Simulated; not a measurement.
Cell and atoms are relaxed with the symmetry kept. Start:

```cif
data_structure
_symmetry_space_group_name_H-M 'R-3m:H'
_symmetry_Int_Tables_number 166
_cell_length_a 3.9720
_cell_length_b 3.9720
_cell_length_c 20.8900
_cell_angle_alpha 90.000
_cell_angle_beta 90.000
_cell_angle_gamma 120.000
_cell_volume 285.42
loop_
_atom_site_label
_atom_site_type_symbol
_atom_site_symmetry_multiplicity
_atom_site_Wyckoff_symbol
_atom_site_fract_x
_atom_site_fract_y
_atom_site_fract_z
_atom_site_occupancy
Na1 Na 3 b 0.33333 0.66667 0.16667 1
In1 In 3 a 0.00000 0.00000 0.00000 1
Se1 Se 6 c 0.00000 0.00000 0.26000 1
```

The calculation used DFT r2SCAN, scalar-relativistic, plane waves, PAW.

Settings: cutoff 500 eV, Γ-centred mesh 9×9×9 on the computed 4-atom cell, Gaussian smearing of 0.02 eV; no spin polarisation.

**Question.** What does it relax to?

**Answer.** The volume increases by 0.29 Å³/atom to 24.08 Å³/atom, and the energy falls by 1.4 meV/atom. Final structure:
```
Na In Se
1.0
     1.99804    1.15357    6.96392
    -1.99804    1.15357    6.96392
     0.00000   -2.30714    6.96392
Na In Se
1 1 2
Direct
  0.50000 0.50000 0.50000
  0.00000 0.00000 0.00000
  0.25945 0.25945 0.25945
  0.74055 0.74055 0.74055
```

Course of the relaxation (steps run on the plane waves of an earlier cell, and the basis is chosen afresh near the end, so energy and pressure can step there; trial steps that raised the energy were taken back; energies are free energies):

```tsv
step	E − E_final (meV/atom)	largest force component (eV/Å)	P (GPa)	V (Å³/atom)
1	1.4	0.154	0.95	23.79
2	2.4	0.261	-0.96	24.32
3	0.1	0.018	0.18	24.01
4	0.0	0.009	-0.01	24.09
5	0.0	0.000	0.00	24.08
6	0.0	0.000	0.00	24.08
```

Timing: the r2SCAN cell relaxation behind this (4 atoms in its input) took 1.7 min of wall time on one thread (processor not recorded). Launch command: `dft run input.yaml --threads 1 --pin off --max-ram 2560MiB --backend cpu --events-out ev --progress --plain --runs-dir out`. The program was a development build.
